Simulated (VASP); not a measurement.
# KCl: molecular dynamics of the melt, by tags of the pair correlation

KCl, Pm-3m (no. 221), 32 atoms in the cell. PBE, molecular dynamics; PAW potentials K_pv, Cl (PBE set).

| Tags of the pair correlation | Mean pressure (GPa) | Mean temperature (K) | Spread of the conserved energy (meV/atom) | Rise of the mean potential energy above the start (meV/atom) | Electronic steps per ionic step after the first | Time (s) |
|---|---|---|---|---|---|---|
| defaults | 1.11 | 1249 | 0.15 | -30.0 | 4.0 | 1216 |
| NPACO 128, APACO 8 | 1.11 | 1249 | 0.16 | -30.0 | 4.0 | 1182 |

Limits: 800 fs of 32 atoms are too short for converged averages.

## Input of the first row

INCAR.step1:
```
SYSTEM = KCl
ALGO = Normal
EDIFF = 1E-5
ENCUT = 340
GGA = PE
IBRION = 0
ISIF = 2
ISMEAR = 0
ISYM = 0
LASPH = .True.
LCHARG = .False.
LREAL = Auto
LWAVE = .False.
MDALGO = 0
NBLOCK = 5
NCORE = 4
NELM = 60
NELMIN = 4
NSW = 150
POTIM = 2.0
PREC = Normal
RANDOM_SEED = 993998 0 0
SIGMA = 0.05
SMASS = -1
TEBEG = 2290
TEEND = 2290
```

INCAR.step2, as INCAR.step1 but for:
```
- NSW = 150
- TEEND = 2290
+ NSW = 100
+ TEEND = 1250
```

INCAR.step3, as INCAR.step2 but for:
```
- MDALGO = 0
- NBLOCK = 5
- NSW = 100
- SMASS = -1
- TEBEG = 2290
+ MDALGO = 2
+ NSW = 400
+ SMASS = 0
+ TEBEG = 1250
```

KPOINTS:
```
k-points
0
Gamma
  1 1 1
```

POSCAR.step1:
```
KCl
1.0
    8.4862313961      0.0000000000      0.0000000000
    0.0000000000      8.4862313961      0.0000000000
    0.0000000000      0.0000000000     16.9724627921
K Cl
16 16
Direct
    0.0000000000      0.0000000000      0.0000000000
    0.0000000000      0.0000000000      0.2500000000
    0.0000000000      0.0000000000      0.5000000000
    0.0000000000      0.0000000000      0.7500000000
    0.0000000000      0.5000000000      0.0000000000
    0.0000000000      0.5000000000      0.2500000000
    0.0000000000      0.5000000000      0.5000000000
    0.0000000000      0.5000000000      0.7500000000
    0.5000000000      0.0000000000      0.0000000000
    0.5000000000      0.0000000000      0.2500000000
    0.5000000000      0.0000000000      0.5000000000
    0.5000000000      0.0000000000      0.7500000000
    0.5000000000      0.5000000000      0.0000000000
    0.5000000000      0.5000000000      0.2500000000
    0.5000000000      0.5000000000      0.5000000000
    0.5000000000      0.5000000000      0.7500000000
    0.2500000000      0.2500000000      0.1250000000
    0.2500000000      0.2500000000      0.3750000000
    0.2500000000      0.2500000000      0.6250000000
    0.2500000000      0.2500000000      0.8750000000
    0.2500000000      0.7500000000      0.1250000000
    0.2500000000      0.7500000000      0.3750000000
    0.2500000000      0.7500000000      0.6250000000
    0.2500000000      0.7500000000      0.8750000000
    0.7500000000      0.2500000000      0.1250000000
    0.7500000000      0.2500000000      0.3750000000
    0.7500000000      0.2500000000      0.6250000000
    0.7500000000      0.2500000000      0.8750000000
    0.7500000000      0.7500000000      0.1250000000
    0.7500000000      0.7500000000      0.3750000000
    0.7500000000      0.7500000000      0.6250000000
    0.7500000000      0.7500000000      0.8750000000
```

Commands (each step's output is kept before the next begins):
```
cat potpaw_PBE.64/K_pv/POTCAR potpaw_PBE.64/Cl/POTCAR > POTCAR
cp INCAR.step1 INCAR
cp POSCAR.step1 POSCAR
mpirun -np 8 vasp_gam > vasp.out
cp CONTCAR POSCAR
cp INCAR.step2 INCAR
mpirun -np 8 vasp_gam > vasp.out
cp CONTCAR POSCAR
cp INCAR.step3 INCAR
mpirun -np 8 vasp_gam > vasp.out
```

Changes of the last row against the first:
```
(step 3)
+ NPACO = 128
+ APACO = 8
```

VASP 6.6.1 took 1216 s on 8 cores (Intel Xeon 6975P-C (Granite Rapids)), a shared host.
